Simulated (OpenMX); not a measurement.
# Sb (Fm-3m) in OpenMX: equation of state

How stiff is Sb in PBE, and what volume does it want? The cell is scaled to several volumes.

All numbers are computed with OpenMX 3.8.5; they aren't measurements. Logs are shortened: lines on timing, memory, paths and dates and some standing lists are left out, and cuts for length are marked.

## (1) Starting point

The structure is cubic, space group Fm-3m (No. 225). The conventional cell has a = 4.742 Å, b = 4.742 Å, c = 4.742 Å, α = 90.00°, β = 90.00°, γ = 90.00°. Around Sb (site symmetry m-3m) lie 12 Sb at 3.35 Å.

This isn't the form of Sb at room conditions, which is rhombohedral.

## (2) Single point, PBE, 26.13 Å³/atom (volume scaled by 0.98)

Sb.dat reads:

```
System.CurrrentDirectory             ./
System.Name                          Sb
DATA.PATH                            ./DFT_DATA13
level.of.stdout                      1
level.of.fileout                     0
Species.Number                       1
<Definition.of.Atomic.Species
  Sb  Sb7.0-s3p2d2           Sb_PBE13
Definition.of.Atomic.Species>

Atoms.Number                         1
Atoms.SpeciesAndCoordinates.Unit     FRAC
<Atoms.SpeciesAndCoordinates
    1  Sb    0.0000000000    0.0000000000    0.0000000000   7.500  7.500
Atoms.SpeciesAndCoordinates>

Atoms.UnitVectors.Unit               Ang
<Atoms.UnitVectors
     0.0000000000    2.3553276627    2.3553276627
     2.3553276627    0.0000000000    2.3553276627
     2.3553276627    2.3553276627    0.0000000000
Atoms.UnitVectors>

scf.XcType                           GGA-PBE
scf.SpinPolarization                 off
scf.ElectronicTemperature            580.226
scf.maxIter                          100
scf.EigenvalueSolver                 band
scf.Kgrid                            11 11 11
scf.Mixing.Type                      rmm-diisk
scf.Init.Mixing.Weight               0.05
scf.Min.Mixing.Weight                0.001
scf.Max.Mixing.Weight                0.3
scf.Mixing.History                   25
scf.Mixing.StartPulay                8
scf.criterion                        1.0e-8
MD.Type                              nomd
scf.Ngrid                            36 36 36
scf.energycutoff                     500.0
```

Potentials or basis: OpenMX 2013 PBE set, Sb7.0-s3p2d2, fixed grid of 36 × 36 × 36 points.

Run with:

```sh
$ openmx Sb.dat -nt 1 > Sb.std
```

Sb.out:

```text
Required cutoff energy (Ryd) for 3D-grids = 484.2456
      Used cutoff energy (Ryd) for 3D-grids = 484.2456, 484.2456, 484.2456
  Num. of grids of a-, b-, and c-axes = 36, 36, 36

  Num.Grid1.    36
  Num.Grid2.    36
  Num.Grid3.    36

  Cell_Volume =    176.352045474471 (Bohr^3)
  GridVol     =      0.003779836366 (Bohr^3)
  Cell vectors (bohr) of the grid cell (gtv)
    gtv_a =  0.000000000000,  0.123636774884,  0.123636774884
    gtv_b =  0.123636774884,  0.000000000000,  0.123636774884
    gtv_c =  0.123636774884,  0.123636774884,  0.000000000000
    |gtv_a| =  0.174848803849
    |gtv_b| =  0.174848803849
    |gtv_c| =  0.174848803849

***********************************************************

***********************************************************
                  SCF history at MD= 1
***********************************************************

   SCF=   1  NormRD=  1.000000000000  Uele= -13.612927233406
   SCF=   2  NormRD=  0.170192491062  Uele= -13.626064629720
   SCF=   3  NormRD=  0.160144013136  Uele= -13.637779471047
   SCF=   4  NormRD=  0.105638210154  Uele= -13.701560973300
   SCF=   5  NormRD=  0.070664569926  Uele= -13.741120782925
   SCF=   6  NormRD=  0.047872116049  Uele= -13.765731998112
   SCF=   7  NormRD=  0.032787238237  Uele= -13.781092846759
   SCF=   8  NormRD=  0.022658275381  Uele= -13.790713794440
   SCF=   9  NormRD=  0.001394398927  Uele= -13.807938517896
   SCF=  10  NormRD=  0.000027725142  Uele= -13.807373541868
   SCF=  11  NormRD=  0.000001936542  Uele= -13.807380360587
   SCF=  12  NormRD=  0.000000312744  Uele= -13.807379135393
   SCF=  13  NormRD=  0.000000015084  Uele= -13.807378970320
   SCF=  14  NormRD=  0.000000002291  Uele= -13.807378982222
   SCF=  15  NormRD=  0.000000000042  Uele= -13.807378980716

***********************************************************
        Total energy (Hartree) at MD = 1
***********************************************************

  Uele.        -13.807378980716

  Ukin.         57.249024895701
  UH0.        -714.635323030691
  UH1.           0.000821334642
  Una.         -43.523178281588
  Unl.         -13.648575332685
  Uxc0.         -8.637361101817
  Uxc1.         -8.637361101817
  Ucore.       645.183266074285
  Uhub.          0.000000000000
  Ucs.           0.000000000000
  Uzs.           0.000000000000
  Uzo.           0.000000000000
  Uef.           0.000000000000
  UvdW           0.000000000000
  Utot.        -86.648686543971

  Note:
[... 19 lines left out ...]
  (see also PRB 72, 045121(2005) for the energy contributions)

  Chemical potential (Hartree)      -0.139252531624

***********************************************************
           Eigenvalues (Hartree) of SCF KS-eq.
***********************************************************

   Chemical Potential (Hatree) =  -0.13925253162437
   Number of States            =  15.00000000000001
   Eigenvalues
              Up-spin           Down-spin

   kloop=0
   k1=  -0.45454 k2=  -0.45455 k3=  -0.45454

    1   -1.21361631861576  -1.21361631861576
    2   -1.21347691270377  -1.21347691270377
    3   -1.21347686608480  -1.21347686608480
    4   -1.21016865914919  -1.21016865914919
    5   -1.21016861093514  -1.21016861093514
    6   -0.48662411077808  -0.48662411077808
    7   -0.34924133103329  -0.34924133103329
    8    0.00592147978015   0.00592147978015
    9    0.00592185882271   0.00592185882271
   10    0.19532324880833   0.19532324880833
   11    0.23005913654247   0.23005913654247
   12    0.23005962617056   0.23005962617056
   13    0.54538569292588   0.54538569292588
   14    0.94589425095754   0.94589425095754
   15    1.04851181540663   1.04851181540663
   [... 4 higher levels ...]

   kloop=1
   k1=  -0.45454 k2=  -0.45455 k3=  -0.36363

    1   -1.21364822723033  -1.21364822723033
    2   -1.21332585456526  -1.21332585456526
    3   -1.21317480682324  -1.21317480682324
    4   -1.21051735711735  -1.21051735711735
    5   -1.21011626356747  -1.21011626356747
    6   -0.49379507010302  -0.49379507010302
    7   -0.32595530144118  -0.32595530144118
    8   -0.03037980070377  -0.03037980070377
    9   -0.01689203189234  -0.01689203189234
   10    0.17531862730011   0.17531862730011
   11    0.24621377879519   0.24621377879519
   12    0.27338269157726   0.27338269157726
   13    0.53938159636008   0.53938159636008
   14    0.75136765985628   0.75136765985628
   15    0.99722611923939   0.99722611923939
   [... 4 higher levels ...]

   [... 663 further k-points ...]

   kloop=665
   k1=   0.00000 k2=  -0.00000 k3=   0.00000

    1   -1.21375687791044  -1.21375687791044
    2   -1.21329066634670  -1.21329066634670
    3   -1.21329060775532  -1.21329060775532
    4   -1.21189840946454  -1.21189840946454
    5   -1.21189831574622  -1.21189831574622
    6   -0.62366072071772  -0.62366072071772
    7    0.06893992629249   0.06893992629249
    8    0.06893999352132   0.06893999352132
    9    0.06945583951628   0.06945583951628
   10    0.27397062334882   0.27397062334882
   11    0.27418018123219   0.27418018123219
   12    0.27418023376035   0.27418023376035
   13    0.34579407346179   0.34579407346179
   14    0.60258668904606   0.60258668904606
   15    0.60258674965330   0.60258674965330
   [... 4 higher levels ...]

***********************************************************
                   Mulliken populations
***********************************************************

  Total spin moment (muB)   0.000000000

                    Up spin      Down spin     Sum           Diff
      1   Sb      7.500000000  7.500000000  15.000000000   0.000000000

 Sum of MulP: up   =     7.50000 down          =     7.50000
              total=    15.00000 ideal(neutral)=    15.00000

  Decomposed Mulliken populations

    1   Sb          Up spin      Down spin     Sum           Diff
            multiple
  s           0    0.911909102  0.911909102   1.823818205   0.000000000
   sum over m      0.911909102  0.911909102   1.823818205   0.000000000
  s           1    0.059792152  0.059792152   0.119584304   0.000000000
   sum over m      0.059792152  0.059792152   0.119584304   0.000000000
  s           2    0.000289952  0.000289952   0.000579903   0.000000000
   sum over m      0.000289952  0.000289952   0.000579903   0.000000000
   sum over m+mul  0.971991206  0.971991206   1.943982412   0.000000000
  px          0    0.402622912  0.402622912   0.805245823   0.000000000
  py          0    0.402622698  0.402622698   0.805245395   0.000000000
  pz          0    0.402621063  0.402621063   0.805242126   0.000000000
   sum over m      1.207866672  1.207866672   2.415733344   0.000000000
  px          1   -0.009110864 -0.009110864  -0.018221728   0.000000000
  py          1   -0.009110737 -0.009110737  -0.018221474   0.000000000
  pz          1   -0.009110894 -0.009110894  -0.018221789   0.000000000
   sum over m     -0.027332495 -0.027332495  -0.054664990   0.000000000
   sum over m+mul  1.180534177  1.180534177   2.361068353   0.000000000
  d3z^2-r^2   0    0.999995192  0.999995192   1.999990384   0.000000000
  dx^2-y^2    0    0.999995189  0.999995189   1.999990378   0.000000000
  dxy         0    0.999711253  0.999711253   1.999422506   0.000000000
  dxz         0    0.999711254  0.999711254   1.999422508   0.000000000
  dyz         0    0.999711253  0.999711253   1.999422506   0.000000000
   sum over m      4.999124141  4.999124141   9.998248282   0.000000000
  d3z^2-r^2   1    0.064122542  0.064122542   0.128245085   0.000000000
  dx^2-y^2    1    0.064122835  0.064122835   0.128245670   0.000000000
  dxy         1    0.073368605  0.073368605   0.146737210   0.000000000
  dxz         1    0.073368118  0.073368118   0.146736235   0.000000000
  dyz         1    0.073368377  0.073368377   0.146736753   0.000000000
   sum over m      0.348350476  0.348350476   0.696700953   0.000000000
   sum over m+mul  5.347474618  5.347474618  10.694949235   0.000000000

***********************************************************
       xyz-coordinates (Ang) and forces (Hartree/Bohr)
***********************************************************

<coordinates.forces
  1
    1    Sb     0.00000   0.00000   0.00000  -0.000000000000  0.000000000000 -0.000000000000
coordinates.forces>

***********************************************************
       Fractional coordinates of the final structure
***********************************************************

     1     Sb     0.00000000000000   0.00000000000000   0.00000000000000
```

It took 26 s on 1 thread of Arm Neoverse V2, shared host; peak memory 0.49 GiB.

What came out:

```yaml
Free_energy: -2357.8394 eV
Band_gap_on_the_k_mesh: none (metal or under the smearing width)
```

Caveat: the basis has few d functions beyond the semicore shells, which can make volumes several per cent too large; the basis of atomic orbitals isn't converged, which shifts pressures, moduli and gaps.

## (3) Single point, PBE, 27.20 Å³/atom (volume scaled by 1.02)

Sb.dat: that of step 2 with these lines changed.

```diff
@@ -18,5 +18,5 @@
 <Atoms.UnitVectors
-     0.0000000000    2.3553276627    2.3553276627
-     2.3553276627    0.0000000000    2.3553276627
-     2.3553276627    2.3553276627    0.0000000000
+     0.0000000000    2.3869465721    2.3869465721
+     2.3869465721    0.0000000000    2.3869465721
+     2.3869465721    2.3869465721    0.0000000000
 Atoms.UnitVectors>
```

Potentials or basis: OpenMX 2013 PBE set, Sb7.0-s3p2d2, fixed grid of 36 × 36 × 36 points.

Run with:

```sh
$ openmx Sb.dat -nt 1 > Sb.std
```

Wall time 24 s (1 thread of Arm Neoverse V2, shared host); peak memory 0.48 GiB.

Results (log left out):

* Free energy: -2357.8640 eV
* Band gap on the k mesh: none (metal or under the smearing width)

Caveat: the basis has few d functions beyond the semicore shells, which can make volumes several per cent too large; the basis of atomic orbitals isn't converged, which shifts pressures, moduli and gaps.

## (4) Single point, PBE, 25.60 Å³/atom (volume scaled by 0.96)

Sb.dat: that of step 3 with these lines changed.

```diff
@@ -18,5 +18,5 @@
 <Atoms.UnitVectors
-     0.0000000000    2.3869465721    2.3869465721
-     2.3869465721    0.0000000000    2.3869465721
-     2.3869465721    2.3869465721    0.0000000000
+     0.0000000000    2.3391947752    2.3391947752
+     2.3391947752    0.0000000000    2.3391947752
+     2.3391947752    2.3391947752    0.0000000000
 Atoms.UnitVectors>
```

Run with:

```sh
$ openmx Sb.dat -nt 1 > Sb.std
```

It took 31 s on 1 thread of Arm Neoverse V2, shared host; peak memory 0.52 GiB.

Results (log left out):

| Item | Value |
| --- | --- |
| Free energy | -2357.8193 eV |
| Band gap on the k mesh | none (metal or under the smearing width) |

Caveat: the basis has few d functions beyond the semicore shells, which can make volumes several per cent too large; the basis of atomic orbitals isn't converged, which shifts pressures, moduli and gaps.

## (5) Single point, PBE, 27.73 Å³/atom (volume scaled by 1.04)

Sb.dat: that of step 4 with these lines changed.

```diff
@@ -18,5 +18,5 @@
 <Atoms.UnitVectors
-     0.0000000000    2.3391947752    2.3391947752
-     2.3391947752    0.0000000000    2.3391947752
-     2.3391947752    2.3391947752    0.0000000000
+     0.0000000000    2.4024466595    2.4024466595
+     2.4024466595    0.0000000000    2.4024466595
+     2.4024466595    2.4024466595    0.0000000000
 Atoms.UnitVectors>
```

Run with:

```sh
$ openmx Sb.dat -nt 1 > Sb.std
```

Wall time 23 s (1 thread of Arm Neoverse V2, shared host); peak memory 0.48 GiB.

The run converged. Its results:

```yaml
Free_energy: -2357.8697 eV
Band_gap_on_the_k_mesh: none (metal or under the smearing width)
```

Caveat: the basis has few d functions beyond the semicore shells, which can make volumes several per cent too large; the basis of atomic orbitals isn't converged, which shifts pressures, moduli and gaps.

## (6) Single point, PBE, 25.07 Å³/atom (volume scaled by 0.94)

Sb.dat: that of step 5 with these lines changed.

```diff
@@ -18,5 +18,5 @@
 <Atoms.UnitVectors
-     0.0000000000    2.4024466595    2.4024466595
-     2.4024466595    0.0000000000    2.4024466595
-     2.4024466595    2.4024466595    0.0000000000
+     0.0000000000    2.3228362346    2.3228362346
+     2.3228362346    0.0000000000    2.3228362346
+     2.3228362346    2.3228362346    0.0000000000
 Atoms.UnitVectors>
```

Potentials or basis: OpenMX 2013 PBE set, Sb7.0-s3p2d2, fixed grid of 36 × 36 × 36 points.

Run with:

```sh
$ openmx Sb.dat -nt 1 > Sb.std
```

It took 31 s on 1 thread of Arm Neoverse V2, shared host; peak memory 0.52 GiB.

The run converged. Its results:

| Quantity | Value |
| --- | --- |
| Free energy | -2357.7929 eV |
| Band gap on the k mesh | none (metal or under the smearing width) |

Caveat: the basis has few d functions beyond the semicore shells, which can make volumes several per cent too large; the basis of atomic orbitals isn't converged, which shifts pressures, moduli and gaps.

## (7) Single point, PBE, 28.27 Å³/atom (volume scaled by 1.06)

Sb.dat: that of step 6 with these lines changed.

```diff
@@ -18,5 +18,5 @@
 <Atoms.UnitVectors
-     0.0000000000    2.3228362346    2.3228362346
-     2.3228362346    0.0000000000    2.3228362346
-     2.3228362346    2.3228362346    0.0000000000
+     0.0000000000    2.4177492801    2.4177492801
+     2.4177492801    0.0000000000    2.4177492801
+     2.4177492801    2.4177492801    0.0000000000
 Atoms.UnitVectors>
```

Run with:

```sh
$ openmx Sb.dat -nt 1 > Sb.std
```

Run time: 25 s. Hardware: 1 thread of Arm Neoverse V2, shared host; peak memory 0.47 GiB.

It converged, with:

* Free energy: -2357.8713 eV
* Band gap on the k mesh: none (metal or under the smearing width)

Caveat: the basis has few d functions beyond the semicore shells, which can make volumes several per cent too large; the basis of atomic orbitals isn't converged, which shifts pressures, moduli and gaps.

## (8) Equation of state, PBE

Potentials or basis: OpenMX 2013 PBE set, Sb7.0-s3p2d2, fixed grid of 36 × 36 × 36 points.

This step only gathers the single runs of the series.

What came out:

| Item | Value |
| --- | --- |
| Equilibrium volume | 28.26 Å³/atom (rough: see the caveat) |
| Bulk modulus | 54 GPa (rough) |

Energy against volume, from the lowest point:
```
volume (Å³/atom)  energy (meV/atom)
          25.066              78.34
          25.599              51.98
          26.133              31.84
          26.666              17.38
          27.199               7.27
          27.733               1.54
          28.266               0.00
```

Caveat: the basis has few d functions beyond the semicore shells, which can make volumes several per cent too large; the minimum lies near or beyond the end of the volumes run; volumes in these bases differ from converged ones by about 1 %, for some elements by several; the basis of atomic orbitals isn't converged, which shifts pressures, moduli and gaps.
